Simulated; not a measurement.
CrB:

```
CELL_PARAMETERS angstrom
1.48450 -3.92900 0.00000
1.48450 3.92900 0.00000
0.00000 0.00000 2.93200
ATOMIC_POSITIONS crystal
Cr 0.14450 0.85550 0.25000
Cr 0.85550 0.14450 0.75000
B 0.43500 0.56500 0.25000
B 0.56500 0.43500 0.75000
```

Base run:

- Program: an electronic-structure code
- Functional: PBEsol
- Potentials or basis: built-in PAW
- Cutoff: 420 eV (not typed: the program's choice for these potentials)
- k mesh: 8 × 8 × 8
- Occupations: fermi-dirac, width 0.05 eV
- Spin: collinear spin, ferromagnetic start
- Starting moments: [2.25, 2.25, 0.0, 0.0] μB
- Fixed moment: 4.5 μB

Its results: pressure 13.8 GPa; site moments Cr +1.95; B -0.04 μB; largest force 0.662 eV/Å.

The run is repeated on the same cell with these changes: fixed moment from 4.5 μB to 3 μB; moments at the start from [2.25, 2.25, 0.0, 0.0] to [1.5, 1.5, 0.0, 0.0]. What comes out?

Pressure -1.5 GPa; site moments Cr +1.34; B -0.03 μB; largest force 0.400 eV/Å.

Caveats: the total moment is fixed, so each spin has its own Fermi level; the PAW data sets come from PBE, with cores solved anew for the run's functional, which leaves a small shift of forces and pressure; the thresholds are loose for stress.

Time and hardware: of two timed runs behind this (PBEsol single point; inputs of 4 atoms), the shorter took 12 s of wall time and the longer 13 s, on 2 threads of Intel Xeon at 2.5 GHz (Skylake/Cascade Lake). The hosts were shared with other jobs. The program was a development build.
